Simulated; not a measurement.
## SeOF₂: ¹⁷O NMR of the central transition

Cell: a Materials Project structure (computed, not necessarily an observed phase).

Space group Pca2_1 (No. 29); a = 5.5072, b = 7.5528, c = 6.0824 Å.

```
site  Wyckoff  site symmetry       x       y       z
  Se       4a              1  0.4609  0.8153  0.7548
   O       4a              1  0.2598  0.9085  0.3886
  F9       4a              1  0.1240  0.2748  0.9777
 F13       4a              1  0.8361  0.3912  0.6969
```

One atom of each set is listed.

Computed with an electronic-structure code: DFT, r2SCAN, plane waves and PAW (field gradients read without the response of the frozen cores, which leaves them typically 4 to 6 % off), scalar-relativistic, 500 eV cutoff, Γ-centred 5×3×4 k-points, Fermi–Dirac smearing 0.02 eV.

¹⁷O has I = 5/2 and Q = -25.58 mb (Pyykkö 2018); at 11.7 T its Larmor frequency is ν₀ = 67.6 MHz. Only the quadrupole interaction is simulated: positions count from each site's isotropic chemical shift, and shift anisotropy, dipolar and J coupling are left out.

(1) Give C_Q, η, the quadrupolar product P_Q = |C_Q|(1 + η²/3)^½, the second-order isotropic shift and the breadth of the pattern (static powder) for each O site.

Results:

(1) 

| site | first shell | C_Q (MHz) | η | P_Q (MHz) | δ_QIS (ppm) | breadth (kHz) |
| --- | --- | --- | --- | --- | --- | --- |
| O | 1 Se at 1.62 Å | -8.19 | 0.11 | 8.21 | -88.5 | 34.1 |

δ_QIS = −(ν_Q²/30ν₀²)[I(I+1) − 3/4](1 + η²/3) × 10⁶ ppm with ν_Q = 3|C_Q|/[2I(2I−1)]; it falls as 1/B₀² in ppm, and the breadth as 1/B₀ in kHz.

At O V_zz points along its bond to Se (within 1°).

The largest force is 0.4 eV/Å, so the atoms aren't at the calculated equilibrium and relaxing them would move these values.

Cost: the run behind this (16 atoms in its input) took 83 s of wall time on one thread of Intel Xeon Platinum 8259CL (Skylake/Cascade Lake), with a peak memory of 1.1 GiB. Command: `dft run input.yaml --threads 1 --pin off --max-ram 3072MiB --backend cpu --events-out ev --progress --plain --runs-dir out`. The host was shared, and the program was a development build.
